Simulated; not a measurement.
## Polymorphs of LiPt2

Level of theory: DFT PBE, scalar-relativistic, plane waves, PAW. All cells share a 420 eV cutoff and Γ-centred k meshes spaced at most 0.3 Å⁻¹ (0.19 for metals, 2π included).

These are static lattice energies at zero pressure. Larger cells and other orderings weren't all tried, so the list isn't exhaustive. For metals, differences of a few meV/atom aren't resolved. Spin–orbit coupling is left out. No run is spin-polarised.

| # | started from | space group | atoms | V (Å³/atom) | ΔE (meV/atom) | gap on mesh (eV) |
| --- | --- | --- | --- | --- | --- | --- |
| 1 | database cell | Fd-3m (No. 227) | 6 | 17.2 | 0 | 0.00 |
| 2 | cadmium chloride type, changed | R-3m (No. 166) | 3 | 14.7 | 60 | 0.00 |
| 3 | a random cell | P-6m2 (No. 187) | 3 | 15.2 | 107 | 0.00 |
| 4 | AlB2 type, changed | P6/mmm (No. 191) | 3 | 15.5 | 123 | 0.00 |
| 5 | MoSi2 (C11b) type, changed | I4/mmm (No. 139) | 3 | 14.6 | 127 | 0.00 |
| 6 | rutile type, changed | P4_2/mnm (No. 136) | 6 | 15.4 | 812 | 0.00 |

The lowest structure: Space group Fd-3m (No. 227), cubic, a = 7.439 Å. Li is coordinated by 12 Pt at 3.08 Å and 4 Li at 3.22 Å; around Pt lie 6 Pt at 2.63 Å and 6 Li at 3.08 Å. Its energy against the elements is -0.43 eV/atom. Formation energies are uncorrected and refer to the lowest elemental structures computed at the same level.

```xyz
6
Lattice="0.0000 3.7194 3.7194 3.7194 0.0000 3.7194 3.7194 3.7194 0.0000" Properties=species:S:1:pos:R:3 pbc="T T T"
Li    3.7194    3.7194    3.7194
Li    5.5790    5.5790    5.5790
Pt    0.9298    0.9298    0.9298
Pt    0.9298    2.7895    2.7895
Pt    2.7895    2.7895    0.9298
Pt    2.7895    0.9298    2.7895
```

The second: Space group R-3m (No. 166), trigonal, a = 2.714 Å, c = 20.717 Å. Around Li lie 6 Pt at 2.66 Å and 6 Li at 2.71 Å; around Pt lie 3 Li at 2.66 Å, 6 Pt at 2.71 Å and 3 Pt at 3.03 Å.

(1) Which structure would take over first under pressure, if all were incompressible?

Answers

(1) Number 2, R-3m (No. 166), has the least ΔE/ΔV: 60 meV/atom over 17.15 − 14.68 Å³/atom, about 3.9 GPa. This crude estimate ignores compression.

Time and hardware: 11 of the runs behind this needed 3.3 s to 16 min of wall time each (median 48 s), on 1 to 4 threads of Arm Neoverse V1 (where recorded). Launch command of the longest: `dft run input.yaml --threads 1 --pin off --max-ram 2560MiB --backend cpu --events-out ev --progress --plain --runs-dir out`. Some hosts were shared, so the times are rough. The program was a development build.
